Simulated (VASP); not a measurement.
A run of VASP 6.6.1:

File INCAR:

```
SYSTEM = GeP3
ALGO     = Normal         ! electronic algorithm
EDIFF    = 1E-6           ! SCF threshold, eV
EDIFFG   = -0.01          ! ionic threshold
ENCUT    = 520            ! plane-wave cutoff, eV
GGA      = PE             ! functional
IBRION   = 2              ! ionic algorithm
ISIF     = 3              ! what is computed and relaxed
ISMEAR   = 0              ! smearing method
KPAR     = 4            
LASPH    = .True.         ! aspherical terms in the spheres
LCHARG   = .False.        ! write CHGCAR
LREAL    = .False.        ! projectors in reciprocal space
LWAVE    = .False.        ! write WAVECAR
NELM     = 120            ! most SCF steps
NSW      = 90             ! ionic steps
PREC     = Accurate       ! precision mode
SIGMA    = 0.1            ! smearing width, eV
```

The input KPOINTS:

```
k-points
0
Gamma
  6 6 6
  0 0 0
```

POSCAR

```
GeP3
1.0
    3.5250001400      2.0351597800      3.3106699000
   -3.5250001400      2.0351597800      3.3106699000
    0.0000000000     -4.0703195600      3.3106699000
Ge P
2 6
Direct
    0.2689999900      0.2689999900      0.2689999900
    0.7310000100      0.7310000100      0.7310000100
    0.7969999900      0.2520000000      0.7969999900
    0.7969999900      0.7969999900      0.2520000000
    0.2520000000      0.7969999900      0.7969999900
    0.2030000100      0.7480000000      0.2030000100
    0.7480000000      0.2030000100      0.2030000100
    0.2030000100      0.2030000100      0.7480000000
```

Potentials or basis: VASP PAW PBE potentials, release 64 (Ge_d, P).

The run is started by

```sh
$ cat potpaw_PBE.64/Ge_d/POTCAR potpaw_PBE.64/P/POTCAR > POTCAR
$ mpirun -np 4 vasp_std > vasp.out
```

Hardware: 4 MPI ranks on Intel(R) Xeon(R) Platinum 8375C CPU @ 2.90GHz (Ice Lake), with other jobs on the host.

Q: How long does it take, and how much memory?

A: Wall time 13 min on 4 MPI ranks on Intel(R) Xeon(R) Platinum 8375C CPU @ 2.90GHz (Ice Lake) (shared host), peak memory 0.31 GiB a rank. Counts: scf iterations 138, k points 32, ion steps 20.
